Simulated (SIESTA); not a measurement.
## Fe2Ge under changes of volume

One of the cells (13.144 Å³/atom); the others are scaled copies at fixed shape and fractional positions:

```xyz
3
Lattice="4.1636 0.0000 0.0000 -2.0818 3.6058 0.0000 0.0000 0.0000 2.6265" Properties=species:S:1:pos:R:3 pbc="T T T"
Ge    0.0000    0.0000    0.0000
Fe    0.0000    2.4039    1.3132
Fe    2.0818    1.2019    1.3132
```

The cell comes from a database or a generator and needn't be the stable form of this composition.

```yaml
Program: SIESTA 5.4.2
Functional: LDA
Potentials_or_basis: PseudoDojo 0.4 standard (LDA files)
Basis: DZP (energy shift 0.003 Ry; two zetas on semicore shells)
Grid_cutoff: 800 Ry
Energy_shift: 0.003 Ry
k_mesh: 5 × 5 × 8
Occupations: fermi-dirac, width 0.05 eV
Spin: collinear spin, ferromagnetic start
Starting_moments: "[0.0, 3.0, 3.0] μB"
```

```tsv
volume (Å³/atom)	energy over the lowest point (meV/atom)	pressure (GPa)	moment (μB per cell)
12.355	0.00	-7.3	4.16
12.618	13.79	-9.5	4.32
12.881	32.07	-11.7	4.52
13.144	52.14	-12.3	4.88
13.407	71.85	-13.0	5.14
13.670	93.85	-14.5	5.27
13.933	?	?	?
```

Question: What does the run at 13.933 Å³/atom give?

Answer: Energy over the lowest point 118.96 meV/atom; pressure -16.2 GPa; moment 5.36 μB per cell.

Worked out: A Birch-Murnaghan fit of order 3 (a polynomial in V^(-2/3)) to the other rows has no minimum within the range. It gives 114.36 meV/atom at 13.933 Å³/atom, against the run's 118.96, and -dE/dV = -12.4 GPa, against -16.2. A parabola through the other rows of the moment, of slope 0.952 μB per Å³/atom there, extrapolates to 5.57 μB, against the run's 5.36.

Energies are extrapolated to zero smearing.

Caveats: short orbitals over semicore shells can move pressures by several GPa; the basis of atomic orbitals isn't converged, which shifts pressures, moduli and gaps.

Cost: 7 timed runs behind this (LDA single point; inputs of 3 atoms) took 2.4 to 4.5 min of wall time each (median 3.2 min), on one thread of AMD EPYC 7R43 (Zen 3). Launch command of the longest: `siesta Fe2Ge.fdf > Fe2Ge.out 2>&1`. The hosts were shared with other jobs, which can slow a run.
